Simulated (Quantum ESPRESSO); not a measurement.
Crystal: PbO (Litharge).

```
CELL_PARAMETERS angstrom
3.99000 0.00000 0.00000
0.00000 3.99000 0.00000
0.00000 0.00000 5.01000
ATOMIC_POSITIONS crystal
Pb 0.50000 0.00000 0.76000
Pb 0.00000 0.50000 0.24000
O 0.50000 0.50000 0.00000
O 0.00000 0.00000 0.00000
```

Base run:

* Program: Quantum ESPRESSO 7.5
* Functional: PBE
* Potentials or basis: PseudoDojo 0.4.1 SR PBE standard
* Cutoff: 1143 eV
* Density cutoff: 4572 eV
* k mesh: 7 × 7 × 6
* Occupations: fermi-dirac, width 0.05 eV
* Spin: no spin polarisation

Its results: band gap on the k mesh 1.40 eV, indirect (least direct gap 2.36 eV); pressure 3.5 GPa; largest force 0.067 eV/Å.

Question: The run is repeated on the same cell with these changes: functional from PBE to LDA; potentials or basis from PseudoDojo 0.4.1 SR PBE standard to PseudoDojo 0.4.1 SR LDA standard. What comes out?

Answer: Band gap on the k mesh 1.38 eV, indirect (least direct gap 2.27 eV); pressure -3.3 GPa; largest force 0.549 eV/Å.

Caveats: spin-orbit coupling is left out, which as a rule narrows the gap of such compounds by several tenths of an eV; the mesh misses the band edges, which the band path finds closer together.

Wall-clock times with 4 atoms in the input: PBE band structure, 3.3 min; LDA band structure, 3.3 min. They ran on one thread of AMD EPYC 7B13 (Zen 3). The times give a sense of scale, and aren't a controlled comparison. The hosts were shared with other jobs.
